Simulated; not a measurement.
YbP:

```
Yb P
1.0
     0.00000    2.77575    2.77575
     2.77575    0.00000    2.77575
     2.77575    2.77575    0.00000
Yb P
1 1
Cartesian
  2.7757 2.7757 2.7757
  0.0000 0.0000 0.0000
```

Alike in all runs: program unnamed; functional PBE; potentials or basis built-in PAW; cutoff 420 eV (not typed: the program's choice for these potentials); k mesh 7 × 7 × 7; occupations fermi-dirac, width 0.05 eV.

The same cell was started in several ways:

```tsv
start	free energy over the lowest (meV/atom)	net moment (μB)	site or absolute moments (μB)	gap
collinear spin, program default start; fixed moment 0	0.0	0.00	-	-
collinear spin, ferromagnetic start of up to 1.2 μB; fixed moment 1.2	150.0	1.20	Yb +0.66; P +0.30	-
collinear spin, ferromagnetic start of up to 0.5 μB; fixed moment 0.5	10.0	0.50	Yb +0.38; P +0.07	-
collinear spin, ferromagnetic start of up to 2 μB; fixed moment 2	727.9	2.00	Yb +0.88; P +0.52	-
collinear spin, ferromagnetic start of up to 1.5 μB; fixed moment 1.5	333.9	1.50	Yb +0.74; P +0.38	-
collinear spin, ferromagnetic start of up to 0.2 μB; fixed moment 0.2	1.2	0.20	Yb +0.17; P +0.02	-
collinear spin, ferromagnetic start of up to 0.8 μB; fixed moment 0.8	32.4	0.80	Yb +0.53; P +0.17	-
collinear spin, ferromagnetic start of up to 1 μB; fixed moment 1	68.2	1.00	Yb +0.60; P +0.24	-
```

All polarised runs hold their moment fixed, so the table maps the energy against it. A still lower state may exist.

Caveats: spin-orbit coupling is left out, which moves the levels of the heavy elements; the total moment is fixed, so each spin has its own Fermi level; without U or exact exchange the f levels are misplaced, which can close gaps and shift moments and volumes.

Timing: 8 timed runs behind this (PBE single point; inputs of 2 atoms) needed 1.5 to 2.3 s of wall time each (median 2 s), on 2 threads of Arm Neoverse V2. Launch command: `dft run input.yaml --threads 2 --pin off --max-ram 5632MiB --backend cpu --events-out ev --progress --plain --runs-dir out`. The hosts were shared, so the times are rough. The program was a development build.
